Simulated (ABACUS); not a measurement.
**LaMg under changes of volume**

One of the cells (31.167 Å³/atom); the others are scaled copies at fixed shape and fractional positions:

```
La Mg
1.0
     3.96500    0.00000    0.00000
     0.00000    3.96500    0.00000
     0.00000    0.00000    3.96500
La Mg
1 1
Direct
  0.50000 0.50000 0.50000
  0.00000 0.00000 0.00000
```

* Program: ABACUS 3.10.1
* Functional: PBE
* Potentials or basis: PseudoDojo NC SR 0.4.1 PBE standard
* Cutoff: 1510 eV
* Density cutoff: 6041 eV
* Basis: plane waves
* k mesh: 7 × 7 × 7
* Occupations: fermi-dirac, width 0.05 eV
* Spin: no spin polarisation

| volume (Å³/atom) | energy over the lowest point (meV/atom) | pressure (GPa) |
| --- | --- | --- |
| 29.297 | 16.24 | 2.7 |
| 29.921 | 7.65 | 1.8 |
| 30.544 | 2.32 | 1.0 |
| 31.167 | 0.00 | 0.3 |
| 31.791 | 0.38 | -0.4 |
| 32.414 | ? | ? |
| 33.037 | 8.41 | -1.6 |

Q: What does the run at 32.414 Å³/atom give?

A: Energy over the lowest point 3.26 meV/atom; pressure -1.0 GPa.

Worked out: A Birch-Murnaghan fit of order 3 (a polynomial in V^(-2/3)) to the other rows has its minimum at 31.38 Å³/atom with B0 = V·E''(V) = 34 GPa and B' = 3.5. It gives 3.26 meV/atom at 32.414 Å³/atom, against the run's 3.26, and -dE/dV = -1.0 GPa, against -1.0.

Energies are extrapolated to zero smearing.

Timing: 7 timed runs behind this (PBE equation of state; inputs of 2 atoms) needed 9 to 13 s of wall time each (median 12 s), on 4 MPI ranks of Intel Xeon Platinum 8488C (Sapphire Rapids). Launch command: `OMP_NUM_THREADS=1 mpirun -np 4 abacus > log`. The hosts were shared with other jobs, which can slow a run.
